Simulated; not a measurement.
# How far is PAW off for HfIr3?

```xyz
4
Lattice="3.9260 0.0000 0.0000 0.0000 3.9260 0.0000 0.0000 0.0000 3.9260" Properties=species:S:1:pos:R:3 pbc="T T T"
Hf    0.0000    0.0000    0.0000
Ir    0.0000    1.9630    1.9630
Ir    1.9630    0.0000    1.9630
Ir    1.9630    1.9630    0.0000
```

Atom numbers follow the list: Hf1, Ir2, Ir3, Ir4.

The geometry is COD entry 1522740, unchecked; take it as a test cell.

Spin polarisation is left out, and whether a magnetic state lies lower isn't shown here.

No spin–orbit coupling, which matters for the heavy atoms here.

All numbers are computed: DFT, LDA, PAW with the program's default frozen-core files, scalar-relativistic; DFT, LDA, all-electron LAPW, scalar-relativistic.

For PAW: a Γ-centred 11×11×11 k mesh, Fermi–Dirac smearing of 0.05 eV, cutoff 420 eV, no spin polarisation; the PAW files were made with PBE, and the program remakes their frozen cores for this functional. LAPW targets a basis error of 1 meV/atom. The runs share mesh, smearing and spin set-up. Plane-wave (PAW) pressures include the program's estimate of the Pulay term.

Stress and pressure are positive in compression.

Levels count from the Fermi level.

PAW results:

| quantity | PAW |
| --- | --- |
| pressure (GPa) | -6.30 |
| highest filled level at Γ (eV) | -2.291 |
| lowest empty level at Γ (eV) | 0.009 |
| highest filled level at M (eV) | -0.680 |
| lowest empty level at M (eV) | 2.869 |

Q: What does LAPW (all electrons) give for the same quantities?

A: 
| quantity | LAPW |
| --- | --- |
| pressure (GPa) | -6.26 |
| highest filled level at Γ (eV) | -2.291 |
| lowest empty level at Γ (eV) | 0.008 |
| highest filled level at M (eV) | -0.680 |
| lowest empty level at M (eV) | 2.870 |

Cost: of two timed runs behind this (inputs of 4 atoms), the shorter took 29 s of wall time and the longer 2 min, on one thread of Intel Xeon 6975P-C (Granite Rapids). Launch command: `dft run input.yaml --threads 1 --pin off --max-ram 4096MiB --backend cpu --events-out ev --progress --plain --runs-dir out`. The hosts were shared with other jobs. The program was a development build.
